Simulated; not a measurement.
**Convergence of MnGa4 with the plane-wave cutoff**

These are results of DFT PBE, scalar-relativistic, plane waves, PAW, not measurements.

```
CELL_PARAMETERS angstrom
-2.68248 2.75669 2.69512
2.76366 -2.74381 2.76342
2.66334 2.72467 -2.68224
ATOMIC_POSITIONS crystal
Mn 0.97337 0.00827 0.99066
Ga 0.04358 0.02848 0.52292
Ga 0.02232 0.49980 0.01768
Ga 0.51699 0.98148 0.01349
Ga 0.50934 0.49376 0.47263
```

```
Γ-centred k-mesh                                : 8×8×8
occupation rule                                 : Gaussian smearing, 0.1 eV
list of starting moments (μB, in atom order)    : 0.69 0 0 0 0
check for lower electronic states after the SCF : on
valence charge of the PAW sets                  : Mn 15, Ga 13
```

The atoms are held and the plane-wave cutoff is swept. Energies are extrapolated to zero smearing and count from the reference run, 600 eV. The cell was strained and its atoms displaced at random, so that forces don't vanish. Pressure is positive in compression and holds a correction for the finite cutoff (Pulay stress).

Times are rough; the reference took 3.8 min on 1 thread of Intel(R) Xeon(R) 6975P-C (Granite Rapids), on a shared host, peak memory 1.9 GiB.

(1) Tried: 200, 250, 300, 350, 420, 600 eV. From which plane-wave cutoff on does the energy per atom stay within 100, 10 and 1 meV of the reference?

Moments started parallel; other magnetic orders weren't tried and can lie lower.

Answers

(1) 350 for 100 meV, 350 for 10 meV, none but the reference for 1 meV. The reference itself isn't shown to be converged. At 350 eV, where the energy is within 10 meV, force components already agree to within 0.005 eV/Å, where the largest force is 4.428 eV/Å.

| cutoff (eV) | ΔE (meV/atom) | P (GPa) | largest change of a force component (eV/Å) | cell moment (μB) | plane waves at Γ | wall time (s) |
| --- | --- | --- | --- | --- | --- | --- |
| 200 | 8435 | 9.73 | 1.029 | 0.71 | 537 | 56 |
| 250 | 1331 | 12.94 | 0.108 | 0.69 | 711 | 65 |
| 300 | 135 | 11.49 | 0.067 | 0.68 | 957 | 89 |
| 350 | 9.24 | 11.16 | 0.005 | 0.67 | 1217 | 100 |
| 420 | 1.52 | 11.06 | 0.000 | 0.67 | 1563 | 140 |
| 600 | 0.00 | 11.06 | 0.000 | 0.67 | 2709 | 230 |